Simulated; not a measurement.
# BAsO₄: strain energy, fitted

BAsO₄, I-4, a = 4.439 Å, c = 6.742 Å. The structure is a COD entry; whether it is the stable form wasn't checked. The program: LDA, PAW, 420 eV, Γ-centred 6×6×4 mesh on 12 atoms, Gaussian smearing 0.02 eV; no spin polarisation. Series: biaxial strain in the a-b plane, c and atoms relaxed; x is the strain in per cent. y is the free energy over the unstrained cell, V0 = 11.068 Å³/atom.

```
x (%) y (meV/atom)
 -3.0          3.95
 -2.0          1.73
 -1.0          0.47
  0.0          0.00
  1.0          0.47
  2.0             ?
  3.0          4.00
```

**Question.** Fit y = c2 x² + c3 x³ to the other rows, turn c2 into a modulus, and predict the missing energy.

**Answer.** Least squares on the rows shown. y = 0.4414 x² + 0.001072 x³. In eV per unit strain² c2 is 4.414; M is the biaxial modulus (E = M V0 ε²): 4.414 × 160.2 / (11.068) = 64 GPa. At x = 2.0 the fit asked for gives 1.77 meV/atom. The run gave 1.77 meV/atom, the same to the digits shown.

Run times: 14 of the runs behind this (inputs of 12 atoms) took 22 s to 7.7 min of wall time each (median 3.5 min), on one thread of Arm Neoverse N1 or Arm Neoverse V1. The hosts were shared, and the program was a development build.
